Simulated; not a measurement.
# CoPd: band structure with r2SCAN

CoPd:

```xyz
2
Lattice="1.3459 0.7771 4.2939 -1.3459 0.7771 4.2939 0.0000 -1.5541 4.2939" Properties=species:S:1:pos:R:3 pbc="T T T"
Pd    0.0000    0.0000    6.4409
Co    0.0000    0.0000    0.0000
```

The cell comes from a database or a generator and needn't be the stable form of this composition.

```json
{
 "Program": "unnamed code",
 "Task": "band structure",
 "Functional": "r2SCAN",
 "Potentials or basis": "all-electron LAPW, scalar-relativistic",
 "Cutoff": "280 eV (chosen from the basis error)",
 "Basis error allowed": "0.001 eV/atom",
 "k mesh": "11 × 11 × 11",
 "Occupations": "fermi-dirac, width 0.05 eV",
 "Spin": "collinear spin, ferromagnetic start",
 "Starting moments": "[0.0, 2.0] μB"
}
```

* Pressure: -1.0 GPa
* Band gap along the path: none (metal or under the smearing width)
* Net moment: 2.22 μB per cell
* Absolute moment: 2.47 μB per cell
* Site moments: Pd +0.18; Co +2.13 μB

Stress tensor (GPa, compression positive):
```
-1.01  0.00  0.00
 0.00 -1.01  0.00
 0.00  0.00 -0.90
```

Levels at the corners of the path, in eV from the Fermi level:
Spin up:
| point | band 20 | band 21 | band 22 | band 23 | band 24 | band 25 | band 26 | band 27 |
| --- | --- | --- | --- | --- | --- | --- | --- | --- |
| Γ | -3.20 | -2.48 | -2.48 | -1.11 | -1.11 | 0.22 | 6.42 | 17.67 |
| L | -2.98 | -2.27 | -1.96 | -0.25 | 1.76 | 2.98 | 7.63 | 9.57 |
| B1 | -2.61 | -2.39 | -1.55 | -1.24 | 4.14 | 5.24 | 6.49 | 6.74 |
Spin down:
| point | band 18 | band 19 | band 20 | band 21 | band 22 | band 23 | band 24 | band 25 |
| --- | --- | --- | --- | --- | --- | --- | --- | --- |
| Γ | -2.03 | -2.03 | -1.92 | -0.40 | -0.40 | 0.16 | 1.63 | 1.63 |
| L | -2.07 | -1.90 | -1.30 | -0.06 | 0.54 | 1.19 | 3.04 | 3.12 |
| B1 | -3.16 | -1.50 | -0.62 | -0.08 | 0.43 | 0.97 | 4.84 | 5.74 |

Run time: 12 min on 2 threads of Arm Neoverse V2, with other jobs on the host, peak memory 2.9 GiB.
